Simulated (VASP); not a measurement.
## HgS: relaxation of cell and atoms with PBE+D3(BJ)

Crystal: HgS.

```
Hg S
1.0
     0.00000    2.79076    2.79076
     2.79076    0.00000    2.79076
     2.79076    2.79076    0.00000
Hg S
1 1
Direct
  0.00000 0.00000 0.00000
  0.50000 0.50000 0.50000
```

Measurements of this composition are mostly on another form, of space group No. 152.

```json
{
 "Program": "VASP 6.6.1",
 "Task": "relaxation of cell and atoms",
 "Functional": "PBE",
 "Dispersion": "D3(BJ)",
 "Potentials or basis": "VASP PAW PBE potentials, release 64 (Hg, S)",
 "Cutoff": "600 eV",
 "k mesh": "14 × 14 × 14",
 "Occupations": "gaussian, width 0.1 eV",
 "Spin": "no spin polarisation",
 "Dipole correction": "no",
 "Further INCAR settings": "ALGO = Normal; EDIFF = 1e-06; IBRION = 2; EDIFFG = -0.005; NSW = 100; ISIF = 3"
}
```

```
Relaxed volume                         : 20.80 Å³/atom
Relaxed cell                           : a = 3.890 Å, b = 3.890 Å, c = 3.890 Å, α = 60.00°, β = 60.00°, γ = 60.00°
Space group after relaxing (to 0.05 Å) : Fm-3m (No. 225)
Energy gained by relaxing              : 9.0 meV/atom
Ionic steps                            : 3
Pressure after relaxing                : 0.0 GPa
Band gap on the k mesh                 : none (metal or under the smearing width)
Dispersion energy per atom             : -0.395 eV
```

The path:
| step | energy change (eV) | largest force (eV/Å) | pressure (GPa) | volume (Å³) |
| --- | --- | --- | --- | --- |
| 1 | 0.0000 | 0.0000 | -2.95 | 43.47 |
| 2 | -0.0158 | 0.0000 | 1.17 | 41.00 |
| 3 | -0.0180 | 0.0000 | -0.04 | 41.61 |

Final structure:
```
CELL_PARAMETERS angstrom
0.00000 2.75032 2.75032
2.75032 0.00000 2.75032
2.75032 2.75032 0.00000
ATOMIC_POSITIONS crystal
Hg 0.00000 0.00000 0.00000
S 0.50000 0.50000 0.50000
```

Levels at points of the mesh, in eV from the Fermi level:
| k point | band 6 | band 7 | band 8 | band 9 | band 10 | band 11 | band 12 | band 13 |
| --- | --- | --- | --- | --- | --- | --- | --- | --- |
| (0.00, 0.00, 0.00) | -6.32 | -1.32 | -1.32 | -1.32 | -0.73 | 9.65 | 9.65 | 9.65 |
| (0.50, 0.00, 0.00) | -5.96 | -4.96 | 0.16 | 0.16 | 3.13 | 5.03 | 5.58 | 5.58 |
| (0.50, 0.50, 0.00) | -5.18 | -4.62 | -2.62 | -2.62 | -1.68 | 6.69 | 9.26 | 10.84 |

It took 56 s on 1 thread of Intel(R) Xeon(R) Platinum 8559C (Emerald Rapids), with other jobs on the host, peak memory 0.24 GiB.

Caveat: pairwise dispersion overbinds metals, which lowers pressure and volume. Spin-orbit coupling is left out, which matters for the levels of Hg.
